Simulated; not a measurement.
The system is PdPt.

```
Pt Pd
1.0
     1.38340    0.79871    4.56037
    -1.38340    0.79871    4.56037
     0.00000   -1.59741    4.56037
Pt Pd
1 1
Direct
  0.50000 0.50000 0.50000
  0.00000 0.00000 0.00000
```

The cell comes from a database or a generator and needn't be the stable form of this composition.

- Program: an electronic-structure code
- Task: relaxation of cell and atoms
- Functional: PBEsol
- Potentials or basis: built-in PAW
- Cutoff: 420 eV (not typed: the program's choice for these potentials)
- k mesh: 11 × 11 × 11
- Occupations: fermi-dirac, width 0.05 eV
- Spin: no spin polarisation

At the start: volume 15.12 Å³/atom.

**Question.** Where does the relaxation end?

**Answer.** It ends after 5 steps and the volume is 14.74 Å³/atom (-2.5 %); space group R-3m (No. 166, to 0.05 Å).

Step by step:
| step | energy change (eV) | largest force (eV/Å) | volume (Å³) |
| --- | --- | --- | --- |
| 1 | 0.0000 | 0.0000 | 30.23 |
| 2 | -0.0151 | 0.0000 | 29.53 |
| 3 | -0.0153 | 0.0000 | 29.47 |
| 4 | -0.0153 | 0.0000 | 29.48 |
| 5 | -0.0150 | 0.0000 | 29.48 |

Final structure:
```xyz
2
Lattice="1.3764 0.7947 4.4919 -1.3764 0.7947 4.4919 0.0000 -1.5893 4.4919" Properties=species:S:1:pos:R:3 pbc="T T T"
Pt    0.0000    0.0000    6.7378
Pd    0.0000    0.0000    0.0000
```

Caveat: the plane-wave basis is chosen anew once the cell has moved, so the energies of steps on either side of that aren't comparable; the PAW data sets come from PBE, with cores solved anew for the run's functional, which leaves a small shift of forces and pressure.

Time and hardware: the PBEsol cell relaxation behind this (2 atoms in its input) needed 15 s of wall time on 2 threads of Arm Neoverse V2, with a peak memory of 0.38 GiB. The command was `dft run input.yaml --threads 2 --pin off --max-ram 5632MiB --backend cpu --events-out ev --progress --plain --runs-dir out`. The host was shared with other jobs. The program was a development build.
